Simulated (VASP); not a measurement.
# SnH (P-3m1) in VASP: notebook, part 2 of 2

VASP 6.6.1.

### Step 3. Single point, PBE (C replaced by Ge, lengths x 1.247, strained and moved within the space group)

INCAR reads:

```
SYSTEM = GeH
PREC = Accurate
ENCUT = 520
EDIFF = 1E-6
ISMEAR = 0
SIGMA = 0.1
LREAL = .False.
LASPH = .True.
NELM = 100
ALGO = Normal
ISIF = 2
LWAVE = .False.
LCHARG = .False.
GGA = PE
NBANDS = 23
```

KPOINTS reads:

```
regular mesh
0
Gamma
  6 6 4
  0 0 0
```

POSCAR reads:

```
GeH
1.0
    3.2340794088      0.0000000000      0.0000000000
   -1.6170397043      2.8007949258      0.0000000000
    0.0000000000      0.0000000000      6.2342025024
H Ge
2 2
Direct
    0.3333333300      0.6666666700      0.7738280800
    0.6666666700      0.3333333300      0.2261719200
    0.3333333300      0.6666666700      0.5470842700
    0.6666666700      0.3333333300      0.4529157300
```

Potentials or basis: VASP PAW PBE potentials, release 64 (H, Ge_d).

Command:

```sh
$ cat potpaw_PBE.64/H/POTCAR potpaw_PBE.64/Ge_d/POTCAR > POTCAR
$ mpirun -np 1 vasp_std > vasp.out
```

OUTCAR:

```text
SYSTEM = GeH
   PREC = Accurate
   ENCUT = 520
   EDIFF = 1E-6
   ISMEAR = 0
   LREAL = .False.
   LASPH = .True.
   NELM = 100
   ISIF = 2
   GGA = PE

 ion  position               nearest neighbor table
   1  0.333  0.667  0.774-   3 1.41
   2  0.667  0.333  0.226-   4 1.41
   3  0.333  0.667  0.547-   1 1.41   4 1.96   4 1.96   4 1.96
   4  0.667  0.333  0.453-   2 1.41   3 1.96   3 1.96   3 1.96

  LATTYP: Found a hexagonal cell.
 ALAT       =     3.2340794088
 C/A-ratio  =     1.9276590690

  Lattice vectors:

 A1 = (   3.2340794088,   0.0000000000,   0.0000000000)
 A2 = (  -1.6170397043,   2.8007949258,   0.0000000000)
 A3 = (   0.0000000000,   0.0000000000,   6.2342025024)

Analysis of symmetry for initial positions (statically):
=====================================================================
 Subroutine PRICEL returns:
 Original cell was already a primitive cell.

 Routine SETGRP: Setting up the symmetry group for a
 hexagonal supercell.

 Subroutine GETGRP returns: Found 12 space group operations
 (whereof 12 operations were pure point group operations)
 out of a pool of 24 trial point group operations.

The static configuration has the point symmetry D_3d.

Analysis of symmetry for dynamics (positions and initial velocities):
=====================================================================
 Subroutine PRICEL returns:
 Original cell was already a primitive cell.

 Routine SETGRP: Setting up the symmetry group for a
 hexagonal supercell.

 Subroutine GETGRP returns: Found 12 space group operations
 (whereof 12 operations were pure point group operations)
 out of a pool of 24 trial point group operations.

The dynamic configuration has the point symmetry D_3d.

 Subroutine INISYM returns: Found 12 space group operations
 (whereof 12 operations are pure point group operations),
 and found     1 'primitive' translations

[... 114 lines left out ...]
   IALGO  =     38    algorithm
   IMIX   =      4    mixing-type and parameters
     AMIX     =   0.40;   BMIX     =  1.00
     AMIX_MAG =   1.60;   BMIX_MAG =  1.00
  volume/ion in A,a.u.               =      14.12        95.27
  Fermi-wavevector in a.u.,A,eV,Ry     =   1.325901  2.505589 23.919209  1.758012
  Thomas-Fermi vector in A             =   2.455327
   LORBIT       =      0    0 simple, 1 ext, 2 COOP (PROOUT), +10 PAW based schemes
   GGA     = PE    functional components
   LHFCALC =     F    Hartree Fock is set to
   AEXX    =    0.0000 exact exchange contribution
   IVDW    =     0    specifies the selected vdW correction
   LEPSILON=     F    determine dielectric tensor
   LRPA    =     F    only Hartree local field effects (RPA)
 non-spin polarized calculation
 Gauss-broadening in eV      SIGMA  =   0.10
  energy-cutoff  :      520.00
  volume of cell :       56.47
 maximum number of plane-waves:      1542
   NGX = 13   NGY = 13   NGZ = 23

 number of electron      29.9999990 magnetization

 Free energy of the ion-electron system (eV)
  ---------------------------------------------------
  ext. energy  EPLUGINS =         0.00000000
  ---------------------------------------------------
  free energy    TOTEN  =        -8.72488303 eV

  energy without entropy =       -8.72488303  energy(sigma->0) =       -8.72488303

 E-fermi :   4.7505     XC(G=0):  -8.5381

 val. band max:        4.2584938297   @ k =   0.0000   0.0000   0.5000
 cond. band min:       5.4951674783   @ k =   0.0000   0.0000   0.5000
 fundamental gap:      1.2366736485
 Fermi energy:         4.7505077122

 k-point     1 :       0.0000    0.0000    0.0000
  band No.  band energies     occupation
      1     -22.0945      2.00000
      2     -22.0945      2.00000
      3     -21.8542      2.00000
      4     -21.8542      2.00000
      5     -21.6357      2.00000
      6     -21.3873      2.00000
[... 613 lines left out ...]
     22      13.9972      0.00000
     23      15.0166      0.00000

------------------------ aborting loop because EDIFF is reached ----------------------------------------

  FORCE on cell =-STRESS in cart. coord.  units (eV):
  Direction    XX          YY          ZZ          XY          YZ          ZX
  --------------------------------------------------------------------------------------
  -------------------------------------------------------------------------------------
  Total       32.9171307     32.9171307     13.4226284      0.0000000     -0.0000000      0.0000000
  in kB      933.9414670    933.9414669    380.8335964      0.0000000     -0.0000000      0.0000000
  external PRESSURE =     749.5721767 kB  Pullay stress =       0.0000000 kB

 VOLUME and BASIS-vectors are now :
 -----------------------------------------------------------------------------
  energy-cutoff  :      520.00
  volume of cell :       56.47
      direct lattice vectors                 reciprocal lattice vectors
     3.234079409  0.000000000  0.000000000     0.309207003  0.178520746  0.000000000
    -1.617039704  2.800794926  0.000000000     0.000000000  0.357041492  0.000000000
     0.000000000  0.000000000  6.234202502     0.000000000  0.000000000  0.160405441

 POSITION                                       TOTAL-FORCE (eV/Angst)
 -----------------------------------------------------------------------------------
     -0.00000      1.86720      4.82420         0.000000     -0.000000      2.818434
      1.61704      0.93360      1.41000         0.000000      0.000000     -2.818434
     -0.00000      1.86720      3.41063        -0.000000      0.000000      6.504137
      1.61704      0.93360      2.82357         0.000000     -0.000000     -6.504137
 -----------------------------------------------------------------------------------
    total drift:                                0.000000      0.000000      0.000000

  FREE ENERGIE OF THE ION-ELECTRON SYSTEM (eV)
  ---------------------------------------------------
  free  energy   TOTEN  =        -8.7248830288 eV

  energy  without entropy=       -8.7248830288  energy(sigma->0) =       -8.72488303
```

OSZICAR:

```text
N       E                     dE             d eps       ncg     rms          rms(c)
DAV:   1     0.251547866295E+03    0.25155E+03   -0.15697E+04  1308   0.340E+03
DAV:   2     0.274877212277E+02   -0.22406E+03   -0.21133E+03  1132   0.696E+02
DAV:   3    -0.835300007014E+01   -0.35841E+02   -0.35643E+02  1363   0.157E+02
DAV:   4    -0.993546829660E+01   -0.15825E+01   -0.15821E+01  1181   0.394E+01
DAV:   5    -0.996411615035E+01   -0.28648E-01   -0.28647E-01  1391   0.552E+00    0.825E+00
DAV:   6    -0.914064676623E+01    0.82347E+00   -0.24139E-01  1442   0.452E+00    0.477E+00
DAV:   7    -0.871435806070E+01    0.42629E+00   -0.50562E-01  1523   0.381E+00    0.458E-01
DAV:   8    -0.872305674144E+01   -0.86987E-02   -0.34373E-02  1283   0.229E+00    0.175E-01
DAV:   9    -0.872447094211E+01   -0.14142E-02   -0.54279E-03  1251   0.727E-01    0.727E-02
DAV:  10    -0.872478935062E+01   -0.31841E-03   -0.53311E-04  1218   0.265E-01    0.313E-02
DAV:  11    -0.872487855428E+01   -0.89204E-04   -0.20552E-04  1153   0.160E-01    0.127E-02
DAV:  12    -0.872488044450E+01   -0.18902E-05   -0.87510E-06  1427   0.518E-02    0.697E-03
DAV:  13    -0.872488289513E+01   -0.24506E-05   -0.37655E-06   975   0.136E-02    0.161E-03
DAV:  14    -0.872488302878E+01   -0.13365E-06   -0.61613E-07  1054   0.126E-02
   1 F= -.87248830E+01 E0= -.87248830E+01  d E =-.863759E-13
```

Wall time 21 s (1 thread of Intel Xeon Platinum 8488C (Sapphire Rapids), shared host); peak memory 0.17 GiB.

Results:

```
Free energy            : -8.7249 eV
Pressure               : 75.0 GPa
Largest force          : 6.504 eV/Å
Band gap on the k mesh : 1.24 eV, direct
```

Forces in eV/Å, atoms in the order of the input:
```
H    0.000  0.000  2.818
H    0.000  0.000 -2.818
Ge   0.000  0.000  6.504
Ge   0.000  0.000 -6.504
```

Caveat: the cell as given lies far from equilibrium; so large a pressure means that the cell lies far from this level's equilibrium, or that cutoff or potentials fall short; forces of over 1 eV/Å show positions far from the minimum, so gaps and moduli don't describe the material at rest.
